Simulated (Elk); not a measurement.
Bands of Mg

```
CELL_PARAMETERS angstrom
1.59269 0.91954 7.69988
-1.59269 0.91954 7.69988
0.00000 -1.83908 7.69988
ATOMIC_POSITIONS crystal
Mg 0.00000 0.00000 0.00000
Mg 0.22194 0.22194 0.22194
Mg 0.77806 0.77806 0.77806
```

Atoms are numbered in the order listed.

The conventional cell has a = 3.185 Å, b = 3.185 Å, c = 23.100 Å, α = 90.00°, β = 90.00°, γ = 120.00°. Mg (atom 1) has 12 Mg at 3.16 to 3.19 Å as nearest neighbours. Mg (atom 2) is surrounded by 12 Mg at 3.15 to 3.19 Å.

Structure from Materials Project entry mp-1094122 (possibly hypothetical), not relaxed further.

The calculation used Elk 11.2.3 with local patches, DFT, PBE, all-electron APW+lo, Dirac cores, scalar-relativistic bands.

Sampling and basis: a Γ-centred 10×10×10 k mesh, Fermi–Dirac smearing of 0.0544 eV, R·Kmax = 8 on the mean sphere radius, lmax = 10, no spin polarisation; local orbitals for empty d or f shells were added to the species files; no run of a second program bears this one out, and levels, gaps and moments can depend on Elk's basis and start.

Points in fractions of the reciprocal vectors of this cell: Γ (0, 0, 0), T (0.5, 0.5, 0.5), H2 (0.824, 0.176, 0.5), H0 (0.5, -0.176, 0.176), L (0.5, 0, 0), S0 (0.338, -0.338, 0), S2 (0.662, 0, 0.338), F (0.5, 0, 0.5). The path joins them by straight lines in the order Γ–T–H2–H0–L–Γ–S0–S2–F; legs that retrace an earlier one aren't tabulated. Energies are in eV from the Fermi level.

Task: List the levels at H0 between -5 and 5 eV.

Result: -0.52, -0.47, -0.42, -0.41, 0.85, 1.73, 2.67, 3.10, 4.07.

Task: List the levels at H2 between -5 and 5 eV.

Result: -0.52, -0.47, -0.42, -0.41, 0.85, 1.73, 2.67, 3.10, 4.07.

Task: List the levels at F between -5 and 5 eV.

Result: -1.99, -1.93, -1.40, -0.84, 1.85, 2.28, 4.31, 4.44.

Task: What is the band gap?

Result: none: bands cross the Fermi level, a metal.

Time and hardware: the Elk run behind this (3 atoms in its input) took 6.5 min (wall time) on one thread of Arm Neoverse V1. Command: `OMP_NUM_THREADS=1 elk`. The host was shared, so the time is rough.
